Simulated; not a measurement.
**Property card for AgO**

These are results of DFT r2SCAN, scalar-relativistic, plane waves, PAW, not measurements.

Plane waves to 500 eV, a k mesh through Γ of 14×14×8 on the computed 4-atom cell and Gaussian smearing (0.10 eV); no spin polarisation.

The structure is relaxed at this level of theory with its symmetry kept. Whether it is the stable form of this composition wasn't checked.

```cif
data_structure
_symmetry_space_group_name_H-M 'Cccm'
_symmetry_Int_Tables_number 66
_cell_length_a 4.5459
_cell_length_b 4.6096
_cell_length_c 5.5431
_cell_angle_alpha 90.000
_cell_angle_beta 90.000
_cell_angle_gamma 90.000
_cell_volume 116.15
loop_
_atom_site_label
_atom_site_type_symbol
_atom_site_symmetry_multiplicity
_atom_site_Wyckoff_symbol
_atom_site_fract_x
_atom_site_fract_y
_atom_site_fract_z
_atom_site_occupancy
Ag1 Ag 4 f 0.75000 0.25000 0.00000 1
O1 O 4 a 0.50000 0.50000 0.25000 1
```

Task: Formation energy from the elements' standard states (uncorrected)?

Result: -0.152 eV/atom.

Task: Density of states at the Fermi level?

Result: 1.73 states/eV per cell.

Task: Löwdin character within 0.5 eV of the Fermi level?

Result: O 2p 53 %, Ag 4d 42 %.

Task: Bader charges (e)?

Result: Ag (2 in the cell) 0.90, O (2 in the cell) -0.90.

Spin polarisation was left out, and a magnetic state may lie lower.

Cost: 1 run of about 5.2 core-minutes, on Arm Neoverse V1 (shared hosts).